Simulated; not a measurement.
A run of the program is set up as follows.

Contents of input.yaml:

```yaml
crystal:
  lattice:
    - [3.02, 0.0, 0.0]
    - [-1.51, 2.6153967194, 0.0]
    - [0.0, 0.0, 3.05]
  atoms:
    - { symbol: W, position: [0.0, 0.0, 0.0] }
    - { symbol: B, position: [0.6666666667, 0.3333333333, 0.5] }
    - { symbol: B, position: [0.3333333333, 0.6666666667, 0.5] }
hamiltonian:
  xc: pbesol
  pseudopotentials: { kind: paw }
  hubbard: { sites: [{ species: W, l: d, u_eff: 8.0 }] }
kpoints:
  mp_grid: { grid: [10, 10, 9] }
scf:
  occupations: { method: fermi_dirac, width: 0.05 }
output:
  forces: true
  stress: true
  eigenvalues: true
  write_density: true
  write_potential: true
  elf: true
  volumetric_format: npy
relax:
  f_tol: 0.01
  max_steps: 40
  cell: { stress_tol: 0.05 }
```

Potentials or basis: built-in PAW.

Run with:

```console
$ dft run input.yaml --threads 2 --pin off --max-ram 5632MiB --backend cpu --events-out ev --progress --plain --runs-dir out
```

Q: What does it give for the space group after relaxing (to 0.05 Å)?

A: P6/mmm (No. 191).

Q: Estimate the relaxed cell.

A: a = 2.961 Å, b = 2.961 Å, c = 3.599 Å, α = 90.00°, β = 90.00°, γ = 120.00°.

Eigenvalues of the final occupation matrices:
```
  site  spin  trace               eigenvalues
site 1     1   2.38  0.28 0.28 0.48 0.48 0.86
```

Caveat: the electronic state changed during the relaxation; the magnetic or orbital state may not be the lowest; U without spin polarisation on a metal has little footing; the U is typed as a test and isn't derived for this compound. The run has no spin-orbit coupling, so splittings on W are missing.

Time and hardware: the PBEsol+U cell relaxation behind this (3 atoms in its input) needed 24 s of wall time on 2 threads of Arm Neoverse V2, with a peak memory of 0.37 GiB. The host was shared, and the program was a development build.
